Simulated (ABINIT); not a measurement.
Crystal: TiSe.

```
Se Ti
1.0
     3.55900    0.00000    0.00000
    -1.77950    3.08218    0.00000
     0.00000    0.00000    6.22000
Se Ti
2 2
Direct
  0.66667 0.33333 0.75000
  0.33333 0.66667 0.25000
  0.00000 0.00000 0.50000
  0.00000 0.00000 0.00000
```

Base run:

- Program: ABINIT 10.8.3 (patched build)
- Functional: LDA
- Potentials or basis: PseudoDojo NC SR LDA v0.4.1 standard
- Cutoff: 1088 eV
- k mesh: 7 × 7 × 4
- Occupations: fermi-dirac, width 0.05 eV
- Spin: no spin polarisation

Its results: band gap on the k mesh none (metal or under the smearing width); pressure -4.3 GPa.

Task: The run is repeated on the same cell with these changes: functional from LDA to PBEsol; potentials or basis from PseudoDojo NC SR LDA v0.4.1 standard to unnamed-code PAW PBE default generated set, frozen core; cutoff from 1088 eV to 419 eV. What comes out?

Result: Band gap on the k mesh none (metal or under the smearing width); pressure -0.7 GPa.

Caveats: the PAW data sets were made with another functional, which shifts forces and pressure a little (some runs); the atomic spheres overlap (some runs).

Wall times with 4 atoms in the input: PBEsol single point, 46 s on 4 MPI ranks; LDA single point, 7.2 min on one thread. They ran on Arm Neoverse V1. Launch command of the longer: `abinit run.abi > log 2>&1`. The times give a sense of scale, and aren't a controlled comparison. The hosts were shared with other jobs.
